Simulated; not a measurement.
## Zr2CN under strains and displacements

The calculation used an electronic-structure code, DFT PBE, scalar-relativistic, plane waves, PAW.

Settings: cutoff 420 eV, Γ-centred mesh 15×15×15 on the computed 4-atom cell, Gaussian smearing of 0.10 eV; no spin polarisation.

Reference cell:

```
Zr C N
1.0
     1.64498    0.94973    5.37262
    -1.64498    0.94973    5.37262
     0.00000   -1.89946    5.37262
Zr C N
2 1 1
Direct
  0.74907 0.74907 0.74907
  0.25093 0.25093 0.25093
  0.00000 0.00000 0.00000
  0.50000 0.50000 0.50000
```

Each variant moves atoms of this cell by the vectors given, if any (Å), and then applies a symmetric strain (tensor components, Cartesian axes). The reference cell isn't relaxed at this level. Energies are per atom at zero smearing, counted from the lowest variant. Pressure is positive in compression.

1. no strain; moves: Zr2 (-0.046, 0.075, 0.020)
2. no strain; moves: Zr2 (0.000, 0.045, 0.000)
3. strain (xx yy zz yz xz xy, %) 1.68 1.68 10.68 0.00 0.00 0.00; moves: Zr1 (0.000, 0.000, 0.085); Zr2 (0.000, 0.000, -0.085)
4. strain (xx yy zz yz xz xy, %) 0.41 0.41 9.41 0.00 0.00 0.00; moves: Zr1 (0.000, 0.000, -0.354); Zr2 (0.000, 0.000, 0.354)

| result | ΔE (meV/atom) | P (GPa) | largest force (eV/Å) |
| --- | --- | --- | --- |
| A | 267.2 | -23.35 | 1.96 |
| B | 986.5 | 9.46 | 9.53 |
| C | 7.9 | 0.96 | 0.94 |
| D | 0.0 | 0.45 | 0.41 |

Question: Which variant gave which result?

Answer: A is 3, B is 4, C is 1, D is 2.

Spin polarisation was left out, and a magnetic state may lie lower.

Time and hardware: 4 timed runs behind this (PBE single point; inputs of 4 atoms) took 10 to 76 s of wall time each, on one thread (processor not recorded). Launch command: `dft run input.yaml --threads 1 --pin off --max-ram 1331MiB --backend cpu --events-out ev --progress --plain --runs-dir out`. The program was a development build.
